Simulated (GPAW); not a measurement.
# SiC (Moissanite 3C) (F-43m) in GPAW: further runs, part 2 of 2

GPAW 26.7.0. The steps go on from the part before.

## Step 4: Eps q, GLLB-SC

run.py reads:

```python
import numpy as np
from ase.dft.bandgap import bandgap
from ase.io import read, write
from gpaw import GPAW, PW
from gpaw.response.df import DielectricFunction

atoms = read('POSCAR')

calc = GPAW(mode=PW(600),
            xc='GLLBSC',
            kpts={'size': (8, 8, 8), 'gamma': True},
            occupations={'name': 'fermi-dirac', 'width': 0.05},
            nbands=11,
            convergence={'density': 1e-06},
            maxiter=60,
            txt='gpaw.txt')
atoms.calc = calc
energy = atoms.get_potential_energy()
calc.write('gs.gpw')
write('result.traj', atoms)
print('Fermi level:', round(calc.get_fermi_level(), 4), 'eV')
print(f'Gap: {bandgap(calc)[0]:.4f} eV, direct: {bandgap(calc, direct=True)[0]:.4f} eV')

dense = calc.fixed_density(kpts={'size': (16, 16, 16), 'gamma': True},
                           nbands=50, convergence={'bands': 44},
                           update_fermi_level=True, txt='dense.txt')
dense.write('dense.gpw', mode='all')

df = DielectricFunction('dense.gpw', frequencies=np.array([0.0]), hilbert=False, eta=0.001,
                        ecut=60, nbands=44, txt='df.txt')
for q_c in [[0.0625, 0.0, 0.0], [0.125, 0.0, 0.0], [0.1875, 0.0, 0.0], [0.3125, 0.0, 0.0], [0.5, 0.0, 0.0], [0.75, 0.0, 0.0], [0.9375, 0.0, 0.0], [0.0625, 0.0625, 0.0], [0.125, 0.125, 0.0], [0.1875, 0.1875, 0.0], [0.3125, 0.3125, 0.0], [0.5, 0.5, 0.0], [0.75, 0.75, 0.0], [0.9375, 0.9375, 0.0]]:
    e0, e = df.get_dielectric_function(xc='RPA', q_c=q_c, filename=None)
    q = np.linalg.norm(2 * np.pi * np.array(q_c) @ atoms.cell.reciprocal())
    print(q_c, f'|q| = {q:.4f} 1/A: eps {e0[0].real:.4f} without, {e[0].real:.4f} with local fields')
```

POSCAR reads:

```
SiC
1.0
    0.0000000000      2.1790000000      2.1790000000
    2.1790000000      0.0000000000      2.1790000000
    2.1790000000      2.1790000000      0.0000000000
Si C
1 1
Direct
    0.0000000000      0.0000000000      0.0000000000
    0.7500000000      0.7500000000      0.7500000000
```

Potentials or basis: the program's PAW data sets (release 1.2.1) made for this functional, pw.

Command:

```bash
$ OMP_NUM_THREADS=1 python run.py
```

gpaw.txt:

```text
___ ___ ___ _ _ _
 |   |   |_  | | | |
 | | | | | . | | | |
 |__ |  _|___|_____|  26.7.0
 |___|_|

Input parameters:
  convergence: {density: 1e-06}
  kpts: {gamma: True,
         size: (8, 8, 8)}
  maxiter: 60
  mode: {ecut: 600.0,
         name: pw}
  nbands: 11
  occupations: {name: fermi-dirac,
                width: 0.05}
  xc: GLLBSC

System changes: positions, numbers, cell, pbc, initial_charges, initial_magmoms

Initialize ...

species:
  Si:
    name:    Silicon
    Z:       14.0
    valence: 4
    core:    10
    charge:  0.0  # [|e|]
    compensation charges:
      type: gauss
      rc: 0.33  # [Å]
      lmax: 2
    cutoffs:
      filter: 1.86  # [Å]
      core: 2.06  # [Å]
    projectors
    | kind |    occ | energy [eV] | rcut [Å] |
    |------|--------|-------------|----------|
    |   3s |  2.000 |     -12.033 |    1.058 |
    |   3p |  2.000 |      -5.571 |    1.058 |
    |    s |        |      15.179 |    1.058 |
    |    p |        |      21.640 |    1.058 |
    |    d |        |       0.000 |    1.058 |

    Using partial waves for Si as LCAO basis

  C:
    name:    Carbon
    Z:       6.0
    valence: 4
    core:    2
    charge:  0.0  # [|e|]
    compensation charges:
      type: gauss
      rc: 0.20  # [Å]
      lmax: 2
    cutoffs:
      filter: 1.14  # [Å]
      core: 1.14  # [Å]
    projectors
    | kind |    occ | energy [eV] | rcut [Å] |
    |------|--------|-------------|----------|
    |   2s |  2.000 |     -16.165 |    0.635 |
    |   2p |  2.000 |      -7.173 |    0.635 |
    |    s |        |      11.046 |    0.635 |
    |    p |        |      20.038 |    0.635 |
    |    d |        |       0.000 |    0.635 |

    Using partial waves for C as LCAO basis

Reference energy: -8893.983943  # eV

Spin-paired calculation

Convergence criteria:
 Maximum [total energy] change in last 3 cyles: 0.0005 eV / valence electron
 Maximum integral of absolute [dens]ity change: 1e-06 electrons / valence electron
 Maximum integral of absolute [eigenst]ate change: 4e-08 eV^2 / valence electron
 Maximum number of scf [iter]ations: 60
 (Square brackets indicate name in SCF output, whereas a 'c' in
 the SCF output indicates the quantity has converged.)

Symmetries present (total): 24

  ( 1  0  0)  ( 1  0  0)  ( 1  0 -1)  ( 1  0 -1)  ( 1 -1  0)  ( 1 -1  0)
  ( 0  1  0)  ( 0  0  1)  ( 0  1 -1)  ( 0  0 -1)  ( 0 -1  1)  ( 0 -1  0)
  ( 0  0  1)  ( 0  1  0)  ( 0  0 -1)  ( 0  1 -1)  ( 0 -1  0)  ( 0 -1  1)

  ( 0  1  0)  ( 0  1  0)  ( 0  1 -1)  ( 0  1 -1)  ( 0  0  1)  ( 0  0  1)
  ( 1  0  0)  ( 0  0  1)  ( 1  0 -1)  ( 0  0 -1)  ( 1  0  0)  ( 0  1  0)
  ( 0  0  1)  ( 1  0  0)  ( 0  0 -1)  ( 1  0 -1)  ( 0  1  0)  ( 1  0  0)

  ( 0  0 -1)  ( 0  0 -1)  ( 0 -1  1)  ( 0 -1  1)  ( 0 -1  0)  ( 0 -1  0)
  ( 1  0 -1)  ( 0  1 -1)  ( 1 -1  0)  ( 0 -1  0)  ( 1 -1  0)  ( 0 -1  1)
  ( 0  1 -1)  ( 1  0 -1)  ( 0 -1  0)  ( 1 -1  0)  ( 0 -1  1)  ( 1 -1  0)

  (-1  1  0)  (-1  1  0)  (-1  0  1)  (-1  0  1)  (-1  0  0)  (-1  0  0)
  (-1  0  1)  (-1  0  0)  (-1  1  0)  (-1  0  0)  (-1  1  0)  (-1  0  1)
  (-1  0  0)  (-1  0  1)  (-1  0  0)  (-1  1  0)  (-1  0  1)  (-1  1  0)

512 k-points: 8 x 8 x 8 Monkhorst-Pack grid + [1/16,1/16,1/16]
29 k-points in the irreducible part of the Brillouin zone
       k-points in crystal coordinates                weights
   0:     0.00000000    0.00000000    0.00000000          1/512
   1:     0.12500000    0.12500000    0.00000000          6/512
   2:     0.12500000    0.12500000    0.12500000          8/512
   3:     0.25000000    0.12500000    0.12500000         12/512
   4:     0.25000000    0.25000000    0.00000000          6/512
   5:     0.25000000    0.25000000    0.12500000         24/512
   6:     0.25000000    0.25000000    0.25000000          8/512
   7:     0.37500000    0.25000000   -0.37500000         24/512
   8:     0.37500000    0.25000000    0.12500000         24/512
   9:     0.37500000    0.25000000    0.25000000         24/512
          ...
  28:     0.50000000    0.50000000    0.50000000          4/512

Wave functions: Plane wave expansion
  Cutoff energy: 600.000 eV
  Number of coefficients (min, max): 681, 701
  Pulay-stress correction: 0.000000 eV/Ang^3 (de/decut=0.000000)
  Using FFTW library
  ScaLapack parameters: grid=1x1, blocksize=None
  Wavefunction extrapolation:
    Improved wavefunction reuse through dual PAW basis

Occupation numbers: Fermi-Dirac:
  width: 0.0500  # eV

Eigensolver
   Davidson(niter=2)

Densities:
  Coarse grid: 18*18*18 grid
  Fine grid: 36*36*36 grid
  Total Charge: 0.000000

Density mixing:
  Method: separate
  Backend: msr1
  Linear mixing parameter: 0.05
  old densities: 10
  Width of damping distribution: 1.1
  Damping of long wavelength oscillations: 20

Hamiltonian:
  XC and Coulomb potentials evaluated on a 36*36*36 grid
  Using the GLLBSC Exchange-Correlation functional
  External potential:
    NoExternalPotential

XC parameters: GLLBSC functional being used consists of
  -----------------------------------------------------------------------
  | Weight | Module     | Description                                   |
  -----------------------------------------------------------------------
  |  1.000 | SCREENING  | GGA_X_PBE_SOL with 2 nearest neighbor stencil |
  |  1.000 | RESPONSE   | eps=0.0500 eV                                 |
  |  1.000 | XC         | GGA_C_PBE_SOL with 2 nearest neighbor stencil |
  -----------------------------------------------------------------------

Number of atoms: 2
Number of atomic orbitals: 8
Number of bands in calculation: 11
Number of valence electrons: 8
Bands to converge: occupied

... initialized

Initializing position-dependent things.

Density initialized from atomic densities
Creating initial wave functions:
  8 bands from LCAO basis set
  3 bands from random numbers

                 C

       Si

Atomic positions and initial magnetic moments

Positions:
   0 Si     0.000000    0.000000    0.000000    ( 0.0000,  0.0000,  0.0000)
   1 C      3.268500    3.268500    3.268500    ( 0.0000,  0.0000,  0.0000)

Unit cell:
           periodic     x           y           z      points  spacing
  1. axis:    yes    0.000000    2.179000    2.179000    18     0.1398
  2. axis:    yes    2.179000    0.000000    2.179000    18     0.1398
  3. axis:    yes    2.179000    2.179000    0.000000    18     0.1398

  Lengths:   3.081571   3.081571   3.081571
  Angles:   60.000000  60.000000  60.000000

Effective grid spacing dv^(1/3) = 0.1525

iter:   1   -17.181364
iter:   2   -18.450403   -1.61  -0.56
iter:   3   -16.750310   -1.64  -0.54
iter:   4   -15.614341   -0.98  -0.76
iter:   5   -15.821273   -2.52  -1.27
iter:   6   -15.816199   -2.56  -1.71
iter:   7   -15.780256   -3.31  -1.63
iter:   8   -15.804331   -2.64  -1.47
iter:   9   -15.793608   -3.84  -1.98
iter:  10   -15.804622   -3.35  -2.02
iter:  11   -15.807118   -4.21  -2.84
iter:  12   -15.804766c  -6.16  -3.49
iter:  13   -15.804707c  -7.01  -3.91
iter:  14   -15.804676c  -7.75c -5.12
iter:  15   -15.804618c  -9.10c -5.04
iter:  16   -15.804601c  -9.16c -4.95
iter:  17   -15.804600c -10.21c -5.89
iter:  18   -15.804600c -11.90c -6.99c

Converged after 18 iterations.

Dipole moment: (1.189553, 1.189553, 1.189553) |e|*Ang

Energy contributions relative to reference atoms: (reference = -8893.983943)

Kinetic:        +23.065026
Potential:      -19.373086
External:        +0.000000
XC:             -19.493669
Entropy (-ST):   -0.000000
Local:           -0.002871
SIC:             +0.000000
--------------------------
Free energy:    -15.804600
Extrapolated:   -15.804600

GLLBSC response reference energy: 7.22278 eV (from HOMO)

Showing only first 2 kpts
 Kpt  Band  Eigenvalues  Occupancy
  0     2      7.22278    2.00000
  0     3      7.22278    2.00000
  0     4     13.55209    0.00000
  0     5     15.12997    0.00000

  1     2      6.56328    2.00000
  1     3      6.56328    2.00000
  1     4     13.90128    0.00000
  1     5     14.73680    0.00000

Fermi level: 8.12608

Gap: 1.790 eV
Transition (v -> c):
  (s=0, k=0, n=3, [0.00, 0.00, 0.00]) -> (s=0, k=24, n=4, [0.50, 0.50, 0.00])
Direct/indirect transitions are different
Direct gap: 4.879 eV
Transition at: (s=0, k=24, n=3, [0.50, 0.50, 0.00])
Writing to gs.gpw (mode='')
```

What came out:

- Band gap on the k mesh, Kohn-Sham part alone: 1.79 eV, indirect (least direct gap 4.88 eV)

Caveat: a model potential gives levels but no total energy; response on these states lacks terms of the Hamiltonian.

## Step 5: G0W0 quasiparticle levels, PBE

run.py reads:

```python
import json
import numpy as np
from ase.dft.bandgap import bandgap
from ase.io import read, write
from gpaw import GPAW, PW
from gpaw.response.g0w0 import G0W0

atoms = read('SiC.cif')

calc = GPAW(mode=PW(550),
            xc='PBE',
            kpts={'size': (6, 6, 6), 'gamma': True},
            occupations={'name': 'fermi-dirac', 'width': 0.001},
            nbands=11,
            convergence={'density': 1e-06},
            maxiter=150,
            txt='gpaw.txt')
atoms.calc = calc
energy = atoms.get_potential_energy()
calc.write('gs.gpw')
write('result.traj', atoms)
print(f'Energy: {energy:.6f} eV')
print('Fermi level:', round(calc.get_fermi_level(), 4), 'eV')
print(f'Gap: {bandgap(calc)[0]:.4f} eV, direct: {bandgap(calc, direct=True)[0]:.4f} eV')

calc.diagonalize_full_hamiltonian(nbands=189)
calc.write('full.gpw', mode='all')

ibz = calc.get_ibz_k_points()
gap, vbm, cbm = bandgap(calc, output=None)
gap, direct, _ = bandgap(calc, direct=True, output=None)
gamma = int(np.abs(ibz).sum(1).argmin())
kpts = sorted({gamma, vbm[1], cbm[1], direct[1]})
gw = G0W0(calc='full.gpw',
          filename='gw',
          ecut=250,
          ecut_extrapolation=True,
          relbands=(-2, 2),
          kpts=kpts,
          integrate_gamma='WS',
          ppa=True)
gw.calculate()
results = {mode: {key: np.asarray(r[key]).tolist() for key in ['f', 'eps', 'vxc', 'exx', 'sigma', 'Z', 'qp', 'sigma_eskn']}
           for mode, r in gw.all_results.items()}
json.dump({'kpts': ibz[kpts].tolist(), 'results': results}, open('gw.json', 'w'))
for mode, r in results.items():
    f, qp = np.array(r['f']), np.array(r['qp'])
    print(mode, 'quasiparticle energies (eV):')
    print(qp.round(3))
    print(mode, 'gap:', round(qp[f < 0.5].min() - qp[f > 0.5].max(), 4), 'eV')
```

SiC.cif reads:

```cif
data_SiC
_cell_length_a 3.08157135
_cell_length_b 3.08157135
_cell_length_c 3.08157135
_cell_angle_alpha 60.00000000
_cell_angle_beta 60.00000000
_cell_angle_gamma 60.00000000
_space_group_name_H-M_alt 'P1'
_space_group_name_Hall 'P 1'
_space_group_IT_number 1
loop_
_space_group_symop_operation_xyz
'x,y,z'
loop_
_atom_site_label
_atom_site_type_symbol
_atom_site_symmetry_multiplicity
_atom_site_Wyckoff_symbol
_atom_site_fract_x
_atom_site_fract_y
_atom_site_fract_z
_atom_site_occupancy
Si1 Si 1 a 0.0000000000 0.0000000000 0.0000000000 1
C1 C 1 a 0.7500000000 0.7500000000 0.7500000000 1
```

Potentials or basis: GPAW PAW data sets (gpaw-data 1.2.1), pw.

Command:

```bash
$ OMP_NUM_THREADS=1 python run.py
```

gpaw.txt:

```text
__  _  _
 | _ |_)|_||  |
 |__||  | ||/\| - 26.7.0

Input parameters:
  mode=PW(ecut=550.0),
  convergence={'density': 1e-06},
  kpts=MonkhorstPack(size=(6, 6, 6), gamma=True),
  maxiter=150,
  nbands=11,
  occupations=Occupations(name='fermi-dirac', width=0.001),
  xc=XC(name='PBE')

Diagonalizing LCAO Hamiltonian
Converting LCAO to pw mode

                    C

       Si

Atoms  # Å, Bohr magnetons
|   | symbol |        x |        y |        z |    initial magnetic moments |
|---|--------|----------|----------|----------|-----------------------------|
| 0 |     Si | 0.000000 | 0.000000 | 0.000000 | ( 0.0000,  0.0000,  0.0000) |
| 1 |      C | 4.622357 | 2.668719 | 1.887069 | ( 0.0000,  0.0000,  0.0000) |

Unit cell  # Å
| periodic |        x |        y |        z |  lengths |    angles |
|----------|----------|----------|----------|----------|-----------|
|      yes | 3.081571 | 0.000000 | 0.000000 | 3.081571 | 60.000000 |
|      yes | 1.540786 | 2.668719 | 0.000000 | 3.081571 | 60.000000 |
|      yes | 1.540786 | 0.889573 | 2.516092 | 3.081571 | 60.000000 |

Number of symmetries: 24
Symmetry operations  # r_c * U_cc + t_c -> r_c
|    | kind |            matrix            |
|----|------|------------------------------|
|  0 |  E   |  1, 0, 0,  0, 1, 0,  0, 0, 1 |
|  1 |  σ   |  1, 0, 0,  0, 0, 1,  0, 1, 0 |
|  2 |  σ   |  1, 0,-1,  0, 1,-1,  0, 0,-1 |
|  3 |  C3  |  1, 0,-1,  0, 0,-1,  0, 1,-1 |
|  4 |  C3  |  1,-1, 0,  0,-1, 1,  0,-1, 0 |
|  5 |  σ   |  1,-1, 0,  0,-1, 0,  0,-1, 1 |
|  6 |  σ   |  0, 1, 0,  1, 0, 0,  0, 0, 1 |
|  7 |  C3  |  0, 1, 0,  0, 0, 1,  1, 0, 0 |
|  8 |  C2  |  0, 1,-1,  1, 0,-1,  0, 0,-1 |
|  9 |  S4  |  0, 1,-1,  0, 0,-1,  1, 0,-1 |
| 10 |  C3  |  0, 0, 1,  1, 0, 0,  0, 1, 0 |
| 11 |  σ   |  0, 0, 1,  0, 1, 0,  1, 0, 0 |
| 12 |  S4  |  0, 0,-1,  1, 0,-1,  0, 1,-1 |
| 13 |  C3  |  0, 0,-1,  0, 1,-1,  1, 0,-1 |
| 14 |  S4  |  0,-1, 1,  1,-1, 0,  0,-1, 0 |
| 15 |  C2  |  0,-1, 1,  0,-1, 0,  1,-1, 0 |
| 16 |  C3  |  0,-1, 0,  1,-1, 0,  0,-1, 1 |
| 17 |  S4  |  0,-1, 0,  0,-1, 1,  1,-1, 0 |
| 18 |  S4  | -1, 1, 0, -1, 0, 1, -1, 0, 0 |
| 19 |  C3  | -1, 1, 0, -1, 0, 0, -1, 0, 1 |
| 20 |  C3  | -1, 0, 1, -1, 1, 0, -1, 0, 0 |
| 21 |  S4  | -1, 0, 1, -1, 0, 0, -1, 1, 0 |
| 22 |  σ   | -1, 0, 0, -1, 1, 0, -1, 0, 1 |
| 23 |  C2  | -1, 0, 0, -1, 0, 1, -1, 1, 0 |

BZ-sampling:
  Number of BZ points: 216
  Number of IBZ points: 16

  Monkhorst-Pack size: [6, 6, 6]
  Monkhorst-Pack shift: [0.08333333333333333, 0.08333333333333333, 0.08333333333333333]

K-points  # in reciprocal-cell coordinates
|     |                                coordinates |     weight |
|-----|--------------------------------------------|------------|
[... 65 lines left out ...]
      lmax: 2
    cutoffs:
      filter: 1.14  # [Å]
      core: 1.14  # [Å]
    projectors
    | kind |    occ | energy [eV] | rcut [Å] |
    |------|--------|-------------|----------|
    |   2s |  2.000 |     -13.751 |    0.635 |
    |   2p |  2.000 |      -5.284 |    0.635 |
    |    s |        |      13.461 |    0.635 |
    |    p |        |      21.927 |    0.635 |
    |    d |        |       0.000 |    0.635 |

    Using partial waves for C as LCAO basis

Reference energy: -8913.972366  # eV

eigensolver:
  PPCG
  Converge bands: occupied
  niter=2

density mixing:
  MSR1-Mixer
  Pratt-step length: 0.05
  Maximum mixing coefficient: 0.75
  Old densities: 10
  SVD Regularization: 0.005
  Good broyden scale: 1.0
  Trust region scale: 1.0
  Backstep threshold: 4.0
  History deletion threshold: 6.0
  Fourier metric: weight=20.0, sigma=0.015

occupation numbers:
  Fermi-Dirac:
    width: 0.0010  # eV

poisson solver:
  ecut: 4400.0  # eV

xc functional:
  name: PBE with 2 nearest neighbor stencil

convergence criteria:
- Maximum integral of absolute [dens]ity change: 1e-06 electrons / valence electron
- Maximum [total energy] change in last 3 cyles: 0.0005 eV / valence electron
- Maximum integral of absolute [eigenst]ate change: 4e-08 eV^2 / valence electron
maximum number of iterations: 150

SCF iterations
|iter     | |      energy | eigst |  dens |
|---------|-|-------------|-------|-------|
|iter:   1| |  -16.584262 | -0.16 |       |
|iter:   2| |  -16.207632 | -2.47 | -0.56 |
|iter:   3| |  -14.951351 | -1.06 | -0.61 |
|iter:   4| |  -14.956990 | -2.96 | -1.32 |
|iter:   5| |  -14.960336 | -3.52 | -1.68 |
|iter:   6| |  -14.960403c| -5.56 | -2.68 |
|iter:   7| |  -14.960409c| -6.72 | -3.25 |
|iter:   8| |  -14.960409c| -8.37c| -4.13 |
|iter:   9| |  -14.960409c| -8.53c| -5.07 |
|iter:  10| |  -14.960409c| -9.44c| -5.68 |
|iter:  11| |  -14.960409c|-11.02c| -6.71c|

Converged in 11 steps
Energy contributions relative to reference atoms: (reference = -8913.972366)

Energy contributions:
  Kinetic:          16.258589
  Coulomb:         -13.662964
  Zero:             -0.021088
  External:          0.000000
  Xc:              -17.534946
  Entropy:          -0.000000
  Spinorbit:         0.000000
  ----------------------------
  Free energy:     -14.960409
  Extrapolated:    -14.960409

dipole moment: (-11.384715, -6.572968, -4.647790)  # |e|*Ang

Fermi level: 9.457
Eigenvalues  # (at kpt = [0.000, 0.000, 0.000])
| band index |      eig [eV] | occ [0-2] |
|------------|---------------|-----------|
|          0 |        -7.160 |     2.000 |
|          1 |         8.256 |     2.000 |
|          2 |         8.256 |     2.000 |
|          3 |         8.256 |     2.000 |
|          4 |        14.517 |     0.000 |
|          5 |        15.552 |     0.000 |
|          6 |        15.552 |     0.000 |
|          7 |        15.552 |     0.000 |
|          8 |        22.763 |     0.000 |
|          9 |        22.763 |     0.000 |
|         10 |        24.743 |     0.000 |

Gap: 1.345 eV
Transition (v -> c):
  (s=0, k=0, n=3, [0.00, 0.00, 0.00]) -> (s=0, k=12, n=4, [0.50, 0.50, 0.00])
Direct/indirect transitions are different
Direct gap: 4.539 eV
Transition at: (s=0, k=12, n=3, [0.50, 0.50, 0.00])
# Writing to gs.gpw (mode='')

Matrix size: 620x620
# Writing to full.gpw (mode='all')
```

gw.w.txt:

```text
FrequencyGridDescriptor(from 0.000+0.000j to 0.000+27.211j eV, 2 points)
FrequencyGridDescriptor(from 0.000+0.000j to 0.000+27.211j eV, 2 points)

BZ k-points: Symmetries present (total): 24

216 k-points: 6 x 6 x 6 Monkhorst-Pack grid + [1/12,1/12,1/12]
16 k-points in the irreducible part of the Brillouin zone
       k-points in crystal coordinates                weights
[... 151 lines left out ...]
   5   0.000  15.552 -13.907  -8.138  -5.158  -0.234   0.811  16.047

k-point 1 (12): (0.500, 0.500, 0.000)                GW
band       f     eps     vxc     exx   sigma  dsigma       Z      qp
                                                                   GW
   2   1.000   5.062 -14.794 -18.535   2.433  -0.271   0.787   4.033
   3   1.000   5.062 -14.794 -18.535   2.433  -0.271   0.787   4.033
   4   0.000   9.601 -11.368  -7.200  -4.031  -0.214   0.824   9.714
   5   0.000  12.565 -12.320  -7.464  -4.496  -0.212   0.825  12.862
```

Results:

* Free energy: -14.9604 eV
* Band gap on the k mesh, mean-field level: 1.34 eV, indirect (least direct gap 4.54 eV)
* Quasiparticle gap: 2.28 eV
* Least direct quasiparticle gap: 5.68 eV

Caveat: the k mesh is coarse; the quasiparticle gap is taken among the few k points that were corrected; the long-wavelength limit can be off by a per cent or two.

## Step 6: For comparison

An earlier run on the cell as given: functional PBE; potentials or basis GPAW PAW data sets (gpaw-data 1.2.1); cutoff 800 eV; basis pw; k mesh 10 × 10 × 10; occupations fermi-dirac, width 0.05 eV; no spin polarisation.

- Pressure: 4.5 GPa
- Band gap on the k mesh: 1.35 eV, indirect (least direct gap 4.54 eV)

## Step 7: How close it comes

Step 3. The gap isn't set beside the deposited one, since the derivative discontinuity is missing.

Step 5. Against the measured gap of SiC, 2.4 eV (indirect; quoted in “Insight into the structural, elastic and electronic properties of a new orthorhombic 6O-SiC polytype”, 2020, pmc:7200658), the calculated 2.28 eV is off by -0.12 eV. The value is that of G0W0 on PBE, without temperature or zero-point motion.
